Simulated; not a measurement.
# VO2 under changes of volume

One of the cells (12.336 Å³/atom); the others are scaled copies at fixed shape and fractional positions:

```
V O
1.0
     2.51207   -1.53360    0.00000
     2.51207    1.53360    0.00000
    -1.55291    0.00000    4.80323
V O
1 2
Direct
  0.00000 0.00000 0.00000
  0.26167 0.26167 0.79892
  0.73833 0.73833 0.20108
```

The cell comes from a database or a generator and needn't be the stable form of this composition.

| Quantity | Value |
| --- | --- |
| Program | unnamed code |
| Functional | PBEsol |
| Potentials or basis | all-electron LAPW, scalar-relativistic |
| Cutoff | 444 eV (chosen from the basis error) |
| Basis error allowed | 0.001 eV/atom |
| k mesh | 10 × 10 × 6 |
| Occupations | fermi-dirac, width 0.05 eV |
| Spin | collinear spin, ferromagnetic start |
| Starting moments | [2.0, 0.0, 0.0] μB |

```csv
volume (Å³/atom),energy over the lowest point (meV/atom),pressure (GPa),largest force (eV/Å)
11.596,0.00,-2.5,0.516
11.843,?,?,?
12.090,19.72,-9.9,0.589
12.336,37.55,-13.1,0.802
12.583,59.91,-15.9,1.029
12.830,86.31,-18.3,1.249
13.077,116.29,-20.5,1.457
```

Task: What does the run at 11.843 Å³/atom give?

Result: Energy over the lowest point 7.00 meV/atom; pressure -6.4 GPa; largest force 0.454 eV/Å.

Worked out: A Birch-Murnaghan fit of order 3 (a polynomial in V^(-2/3)) to the other rows has its minimum at 11.45 Å³/atom, just outside them, with B0 = V·E''(V) = 210 GPa and B' = 4.6 at fixed shape and positions, which overstates the stiffness. It gives 6.98 meV/atom at 11.843 Å³/atom, against the run's 7.00, and -dE/dV = -6.5 GPa, against -6.4.

Energies are extrapolated to zero smearing.

Caveats: forces of over 1 eV/Å show positions far from the minimum, so gaps and moduli don't describe the material at rest (some runs).

Timing: 7 timed runs behind this (PBEsol single point; inputs of 3 atoms) took 27 to 33 s of wall time each (median 29 s), on 4 threads of Intel Xeon Platinum 8488C (Sapphire Rapids). Launch command: `dft run input.yaml --threads 4 --pin off --max-ram 12288MiB --backend cpu --events-out ev --progress --plain --runs-dir out`. The hosts were shared with other jobs. The program was a development build.
